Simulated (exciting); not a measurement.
# ThP (Fm-3m) in exciting: equation of state, part 2 of 2

exciting sodium. Earlier steps stand in the parts before.

### 3 Equation of state, PBEsol, 24.69 Å³/atom

Input file input.xml:

```xml
<input>
  <title>ThP</title>
  <structure speciespath="./" tshift="false">
    <crystal scale="1">
      <basevect>0.000000000000 5.502882474910 5.502882474910</basevect>
      <basevect>5.502882474910 0.000000000000 5.502882474910</basevect>
      <basevect>5.502882474910 5.502882474910 0.000000000000</basevect>
    </crystal>
    <species speciesfile="Th.xml" rmt="2.3">
      <atom coord="0.500000000000 0.500000000000 0.500000000000"/>
    </species>
    <species speciesfile="P.xml" rmt="2">
      <atom coord="0.000000000000 0.000000000000 0.000000000000"/>
    </species>
  </structure>
  <groundstate do="fromscratch" ngridk="8 8 8" rgkmax="8.3" gmaxvr="14" lmaxapw="10" lmaxmat="10" lmaxvr="8" xctype="GGA_PBE_SOL" stype="Fermi Dirac" swidth="0.00183747" nempty="16" ValenceRelativity="iora*" epsengy="1e-05" epspot="1e-05" maxscl="60" outputlevel="normal"/>
</input>
```

Potentials or basis: all-electron LAPW+lo, shipped species files, valence relativity iora*.

Started as:

```sh
> OMP_NUM_THREADS=1 exciting_smp
```

INFO.OUT:

```text
================================================================================
EXCITING SODIUM started
[... 10 lines left out ...]

 Lattice vectors (cartesian) :
      0.0000000000      5.5028824749      5.5028824749
      5.5028824749      0.0000000000      5.5028824749
      5.5028824749      5.5028824749      0.0000000000

 Reciprocal lattice vectors (cartesian) :
     -0.5708994637      0.5708994637      0.5708994637
      0.5708994637     -0.5708994637      0.5708994637
[... 97 lines left out ...]
 Exchange energy                            :      -468.84177095
 Correlation energy                         :        -6.96905978
[... 402 lines left out ...]
 RMS change in effective potential (target) :  0.636596E-09  ( 0.100000E-04)
 Absolute change in total energy   (target) :  0.932829E-06  ( 0.100000E-04)
 Charge distance                   (target) :  0.206923E-09  ( 0.100000E-04)

++++++++++++++++++++++++++++++++++++++++++++++++++++++++++++++++++++++++++++++++
| Convergency criteria checked for the last 2 iterations                       +
| Convergence targets achieved. Performing final SCF iteration                 +
++++++++++++++++++++++++++++++++++++++++++++++++++++++++++++++++++++++++++++++++
 Total energy                               :    -26871.60349200
 _______________________________________________________________
 Fermi energy                               :         0.42463757
 Kinetic energy                             :     32513.24656416
 Coulomb energy                             :    -58909.01516938
 Exchange energy                            :      -468.86159476
 Correlation energy                         :        -6.97329202

 DOS at Fermi energy (states/Ha/cell)       :        45.90817538

 Electron charges :
     core                                   :        78.00000000
     core leakage                           :         0.00132075
     valence                                :        27.00000000
     interstitial                           :         6.80102007
     charge in muffin-tin spheres :
                  atom     1    Th          :        85.37663274
                  atom     2     P          :        12.82234720
     total charge in muffin-tins            :        98.19897993
     total charge                           :       105.00000000

++++++++++++++++++++++++++++++++++++++++++++++++++++++++++++++++++++++++++++++++
[... 12 lines left out ...]
| EXCITING SODIUM stopped                                                      =
================================================================================
```

It took 2.1 min on 1 thread of Arm Neoverse V1, shared host; peak memory 0.14 GiB.

Results:

```yaml
Free_energy: -731213.5951 eV
Band_gap_on_the_k_mesh: none (metal or under the smearing width)
All_electrons_inside_the_program's_atomic_spheres: Th 85.38; P 12.82 (radii Th 2.3, P 2.0 bohr)
```

Caveat: the log's total energy holds no entropy term; the free energy is that total less TS from the occupations; spin-orbit coupling is left out, which moves the levels of the heavy elements.

### 4 Equation of state, PBEsol, 25.19 Å³/atom (volume scaled by 1.02)

input.xml, as its differences from that of step 3:

```diff
@@ -4,5 +4,5 @@
     <crystal scale="1">
-      <basevect>0.000000000000 5.502882474910 5.502882474910</basevect>
-      <basevect>5.502882474910 0.000000000000 5.502882474910</basevect>
-      <basevect>5.502882474910 5.502882474910 0.000000000000</basevect>
+      <basevect>0.000000000000 5.539326467211 5.539326467211</basevect>
+      <basevect>5.539326467211 0.000000000000 5.539326467211</basevect>
+      <basevect>5.539326467211 5.539326467211 0.000000000000</basevect>
     </crystal>
```

Started as:

```sh
> OMP_NUM_THREADS=1 exciting_smp
```

Wall time 2 min (1 thread of Arm Neoverse V1, shared host); peak memory 0.14 GiB.

The run converged. Its results:

```
Free energy                                       : -731213.5811 eV
Band gap on the k mesh                            : none (metal or under the smearing width)
All electrons inside the program's atomic spheres : Th 85.37; P 12.81 (radii Th 2.3, P 2.0 bohr)
```

Caveat: the log's total energy holds no entropy term; the free energy is that total less TS from the occupations; spin-orbit coupling is left out, which moves the levels of the heavy elements.

### 5 Equation of state, PBEsol, 25.68 Å³/atom (volume scaled by 1.04)

input.xml, as its differences from that of step 4:

```diff
@@ -4,5 +4,5 @@
     <crystal scale="1">
-      <basevect>0.000000000000 5.539326467211 5.539326467211</basevect>
-      <basevect>5.539326467211 0.000000000000 5.539326467211</basevect>
-      <basevect>5.539326467211 5.539326467211 0.000000000000</basevect>
+      <basevect>0.000000000000 5.575297127527 5.575297127527</basevect>
+      <basevect>5.575297127527 0.000000000000 5.575297127527</basevect>
+      <basevect>5.575297127527 5.575297127527 0.000000000000</basevect>
     </crystal>
```

Started as:

```sh
> OMP_NUM_THREADS=1 exciting_smp
```

Wall time 2.3 min (1 thread of Arm Neoverse V1, shared host); peak memory 0.14 GiB.

The run converged. Its results:

```
Free energy                                       : -731213.5545 eV
Band gap on the k mesh                            : none (metal or under the smearing width)
All electrons inside the program's atomic spheres : Th 85.36; P 12.79 (radii Th 2.3, P 2.0 bohr)
```

Caveat: the log's total energy holds no entropy term; the free energy is that total less TS from the occupations; spin-orbit coupling is left out, which moves the levels of the heavy elements.

### 6 Equation of state, PBEsol, 26.17 Å³/atom (volume scaled by 1.06)

input.xml, as its differences from that of step 5:

```diff
@@ -4,5 +4,5 @@
     <crystal scale="1">
-      <basevect>0.000000000000 5.575297127527 5.575297127527</basevect>
-      <basevect>5.575297127527 0.000000000000 5.575297127527</basevect>
-      <basevect>5.575297127527 5.575297127527 0.000000000000</basevect>
+      <basevect>0.000000000000 5.610809531713 5.610809531713</basevect>
+      <basevect>5.610809531713 0.000000000000 5.610809531713</basevect>
+      <basevect>5.610809531713 5.610809531713 0.000000000000</basevect>
     </crystal>
```

Potentials or basis: all-electron LAPW+lo, shipped species files, valence relativity iora*.

Started as:

```sh
> OMP_NUM_THREADS=1 exciting_smp
```

Run time: 2.9 min. Hardware: 1 thread of Arm Neoverse V1, shared host; peak memory 0.15 GiB.

It converged, with:

```
Free energy                                       : -731213.5166 eV
Band gap on the k mesh                            : none (metal or under the smearing width)
All electrons inside the program's atomic spheres : Th 85.35; P 12.78 (radii Th 2.3, P 2.0 bohr)
```

Caveat: the log's total energy holds no entropy term; the free energy is that total less TS from the occupations; spin-orbit coupling is left out, which moves the levels of the heavy elements.

### 7 Equation of state, PBEsol

Potentials or basis: all-electron LAPW+lo, shipped species files, valence relativity iora*.

This step only gathers the single runs of the series.

What came out:

| Property | Result |
| --- | --- |
| Equilibrium volume | 24.47 Å³/atom |
| Bulk modulus | 127 GPa |
| Pressure derivative of the bulk modulus | 6.1 (rough: it moves with the points fitted) |

Energy against volume, from the lowest point:
```tsv
volume (Å³/atom)	energy (meV/atom)
24.199	0.54
24.693	0.00
25.187	7.01
25.681	20.31
26.175	39.28
```

Caveat: spin-orbit coupling is left out, which moves the levels of the heavy elements.
